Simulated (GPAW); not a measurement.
HfS2, 3 atoms in the cell. It takes space group P-3m1 (No. 164, trigonal). Conventional cell: a = 3.640 Å, b = 3.640 Å, c = 6.056 Å, α = 90.00°, β = 90.00°, γ = 120.00°. Hf (site symmetry -3m) has 6 S at 2.54 Å as nearest neighbours. S (site symmetry 3m) is surrounded by 3 Hf at 2.54 Å. The cell is a database's computed one.

- Program: GPAW 26.7.0
- Task: single point
- Functional: LDA
- Potentials or basis: the program's PAW data sets (release 1.2.1) made for this functional
- Cutoff: 450 eV
- Basis: pw
- k mesh: 7 × 7 × 4
- Occupations: fermi-dirac, width 0.05 eV
- Spin: no spin polarisation
- Maxiter: 80

Potentials or basis: the program's PAW data sets (release 1.2.1) made for this functional, pw.

Run with:

```console
$ OMP_NUM_THREADS=1 python run.py
```

Hardware: 1 thread of Arm Neoverse V2 (shared host).

**Question.** How long does it take, and how much memory?

**Answer.** It took 15 s on 1 thread of Arm Neoverse V2, on a shared host, peak memory 0.16 GiB. Counts: scf iterations 10, plane waves 1521, bands 24, k points 28.
